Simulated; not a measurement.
# One run on MnPt (P4/mmm): field of 200 T on the spins

Computed with an electronic-structure code, DFT, PBE, PAW with the program's default frozen-core files, scalar-relativistic.

Command: `dft run input.yaml --threads 1 --pin off --max-ram 3072MiB --backend cpu --events-out ev --progress --plain --runs-dir out`

```yaml
crystal:
  lattice:
    - [2.83, 0.0, 0.0]
    - [0.0, 2.83, 0.0]
    - [0.0, 0.0, 3.66]
  atoms:
    - { symbol: Mn, position: [0.0, 0.0, 0.0], spin: 3.8 }
    - { symbol: Pt, position: [0.5, 0.5, 0.5], spin: 0.4 }
magnetization:
  spin_polarized: true
  magnetic_field: 200
kpoints:
  mp_grid: { grid: [12, 12, 9] }
scf:
  occupations: { method: fermi_dirac, width: 0.05 }
  convergence: { dr2_threshold: 1.0e-10 }
  lower_state_search: "off"
hamiltonian:
  xc: pbe
  pseudopotentials: { kind: paw }
output:
  forces: true
  stress: true
  eigenvalues: true
```

The program prints:

```
Engine: dft
Pseudopotentials: kind: paw
Pseudopotential: Mn, paw, valence charge 15, recommended cutoff 420 eV (normal), Mn.paw
Pseudopotential: Pt, paw, valence charge 18, recommended cutoff 420 eV (normal), Pt.paw
Functional definition: PBE
  parameter kappa = 0.804
  parameter beta = 0.06672455060314922
  exchange = pbe_x(kappa = kappa, mu = beta*pi^2/3)
  correlation = pbe_c(beta = beta)
Crystal: 2 atoms, lattice volume = 29.313 Å³
Basis set: ecut = 420 eV, 545 PW (Γ), exchange–correlation on 40×40×50 points (8 copies of the dense FFT grid, shifted against one another)
Bands: 23, of which v1, the nominal top of the filled ones, is band 17 counted from 1 (16 counted from 0)
Symmetry: 16 space group operations
Space group: P4/mmm (ITA 123), of the structure as read, at distance tolerance 3.1e-5 Å
Magnetic group: BNS 123.339 (UNI 999), of the structure as read, at distance tolerance 3.1e-5 Å
k-points: 140 of 1296
Non-local potential: Mn, projectors of the file, l = 0: 3, l = 1: 2, l = 2: 3, l = 3: 1
Non-local potential: Pt, projectors of the file, l = 0: 3, l = 1: 2, l = 2: 2, l = 3: 1
PAW form: soft (Blöchl's): semilocal exchange-correlation on the pseudo side does not see the compensation charge
PAW one-centre angular grid: Mn, 590 points (default); XC on 64 Gauss nodes
PAW one-centre angular grid: Pt, 590 points (default); XC on 64 Gauss nodes
Initial density: superposition of atomic densities (chi_scale 0.1, normalization cell)
Starting moments: Σ|m| = 4.2 μB on 2 of 2 sites
Magnetic field: 200 T along the axis of the moments, on the spin alone (11.5768 meV per μB along it)
Initial wavefunctions: pseudopotential atomic-orbital guess
Functional: x = pbe(κ = 0.804, μ = 0.2195149727645171), c = pbe(β = 0.06672455060314922)
SCF iter   1: F=—  HF=-16423.932601 eV  |F-HF|=—  |Δ(HF+E_count)|=         —  Δρ=1.35e-1 (↑8.77e-2 ↓1.35e-1)  dr2=1.96e1  dr2_m=6.60e-1  M=3.062 μB ∫|m|=3.099 μB  β_m=0.30  ethr=3.10e-3  ⟨swp⟩=4.4  Hψ=23609  notcnv=0
preconditioner: auto → none  [metal: Δε(μ)=0.001 eV  Ē_g=8.831 eV  σ=0.050 eV  W_gap=0.01  n_scr=6 (ndim 8)  ℏωp=28.3 eV  f_vac=0.000  D(μ)=3.10/eV (n_scr^D=36)  sad-step TF]
SCF iter   2: F=—  HF=-16422.556196 eV  |F-HF|=—  |Δ(HF+E_count)|=    1.38e0  Δρ=4.46e-2 (↑4.46e-2 ↓4.00e-2)  dr2=1.29e0  dr2_m=6.44e-2  M=3.817 μB ∫|m|=3.841 μB  β_m=0.30  ethr=3.10e-3  ⟨swp⟩=3.4  Hψ=14150  notcnv=0  defer=227
[...]
SCF iter  13: F=—  HF=-16422.516330 eV  |F-HF|=—  |Δ(HF+E_count)|=   2.68e-7  Δρ=1.73e-5 (↑1.73e-5 ↓1.61e-5)  dr2=1.41e-8  dr2_m=6.63e-8  M=4.253 μB ∫|m|=4.335 μB  β_m=0.76  ethr=1.20e-9  ⟨swp⟩=2.0  Hψ=9068  notcnv=0  defer=330
SCF iter  14: F=—  HF=-16422.516330 eV  |F-HF|=—  |Δ(HF+E_count)|=   6.67e-8  Δρ=2.54e-6 (↑1.72e-6 ↓2.54e-6)  dr2=1.54e-9  dr2_m=9.46e-10  M=4.253 μB ∫|m|=4.335 μB  β_m=0.82  ethr=4.28e-11  ⟨swp⟩=2.0  Hψ=10630  notcnv=0  defer=330
SCF iter  15: F=-16422.516330 eV  HF=-16422.516330 eV  |F-HF|=2.18e-11  |Δ(HF+E_count)|=  8.29e-10  Δρ=3.98e-7 (↑3.05e-7 ↓3.98e-7)  dr2=1.57e-11  dr2_m=2.99e-11  M=4.253 μB ∫|m|=4.335 μB  ethr=1.00e-12  ⟨swp⟩=6.0  Hψ=26639  notcnv=0
SCF 1 converged in 15 iterations: F = -16422.516330 eV  dr2 = 1.57e-11
  greatest PAW one-centre occupation: 1.002 electrons in one spin orbital (limit 2), on the Mn atom at site 0 (counted from 0), in its partial waves of l = 1
SCF converged after 15 iterations
Magnetization: 4.2531 μB (18.6265 up, 14.3735 down)
Absolute magnetization: 4.3353 μB (∫|ρ↑−ρ↓|, with the PAW one-centre terms)
Spin contamination: 0.0868 ħ² per cell (⟨S²⟩ above its minimum at these occupations)
Per-site moments (μB) at R_I (Å): [(3.766715573662481, 1.1185787683205417), (0.3973300716052282, 1.1185787683205417)]
Free energy (F): -16422.516330 eV
Harris-Foulkes:  -16422.516330 eV  (|F-HF|=2.18e-11)
Internal energy: -16422.505604 eV  (E = F + TS)
E sigma→0 (E₀):  -16422.510967 eV
Entropy (-TS):   -0.010726 eV (-5.363 meV/atom)
Fermi energy:    19.422849 eV
--- Per-component energies (eV) ---
  E_band       = -369.898597
  E_kinetic    = 939.627617
  E_local      = -3343.387580  (includes V_loc(G=0)·N_el)
  E_nonlocal   = 446.834662
  E_hartree    = 1313.598807
  E_xc         = -375.030125
  E_vxc        = -447.724338  (∫ρ·V_xc dr)
  E_paw        = -10757.554188  (= ΣΔE_a)
  E_vpaw       = -592.397514  (= ΣTr[D̂ρ^β])
  E_aug_tail   = 0.000181  (compensation charges beyond the density's cutoff)
  E_zeeman     = -0.049237  (= −μ_B·B·M)
  E_ewald      = -4646.545741
  E_smearing   = -0.010726  (= −TS)
  E_closure    = 0.000000  (closes the sum)
  Σ components = -16422.516330   (vs F -16422.516330, Δ=0.00e0)
--- Forces (eV/Å), atoms counted from 1 ---
  atom   1  Mn    -0.00000000     0.00000000     0.00000000
  atom   2  Pt     0.00000000     0.00000000     0.00000000
  max |Σ_I F_I| component: 1.14e-29 eV/Å
--- Stress (GPa, compression-positive) ---
        6.913483       0.000000       0.000000
        0.000000       6.913483       0.000000
        0.000000       0.000000       1.002112
  P = ⅓ Tr σ = 4.9430 GPa (49.430 kbar)
--- Band table (eV; the first three rows and the last of 280) ---
  k-point 0 ↑: bands = ["-79.0758", "-61.6033", "-33.3257", "-33.2372", "-33.2372", "-30.3071", "-30.3071", "-30.3039", "10.1045", "13.3625", "13.5432", "16.1311", "16.1311", "16.7841", "17.4298", "18.0633", "18.9839", "19.3128", "19.3128", "22.3115", "29.6692", "29.8508", "29.8508"]
  k-point 1 ↑: bands = ["-79.0758", "-61.6033", "-33.3256", "-33.2369", "-33.2369", "-30.3075", "-30.3075", "-30.3059", "10.2691", "13.4325", "13.6016", "16.1885", "16.1885", "16.6946", "17.4707", "17.9971", "18.9349", "19.1480", "19.1480", "21.5172", "30.2012", "30.2012", "30.6520"]
  k-point 2 ↑: bands = ["-79.0757", "-61.6033", "-33.3253", "-33.2361", "-33.2361", "-30.3110", "-30.3084", "-30.3084", "10.7408", "13.6129", "13.7656", "16.3605", "16.3605", "16.4532", "17.5886", "17.8105", "18.7224", "18.7224", "18.7964", "19.9072", "31.1739", "31.1739", "32.7541"]
  k-point 139 ↓: bands = ["-78.7831", "-57.4462", "-33.0843", "-33.0843", "-32.9628", "-26.3435", "-26.3435", "-26.2606", "14.1008", "15.0312", "15.0312", "17.4301", "18.5948", "18.7487", "18.7487", "19.9695", "21.6038", "22.5595", "26.6256", "26.9445", "26.9445", "28.7097", "28.8915"]
```

Site moments (μB): Mn1 3.77, Pt2 0.40. Cell moment 4.25 μB.

The magnetic group in the log treats spin as a scalar label, without spin–orbit coupling.

The runs typed with the search for lower states off end where their start leads. Spin–orbit coupling is left out although heavy atoms are present. None of this fixes the real material's magnetic order: only patterns that fit the cell were computed, at zero temperature, with a functional that can overstate moments.

It took 15 s on 1 thread of Arm Neoverse V1, with other jobs on the host, peak memory 0.41 GiB.
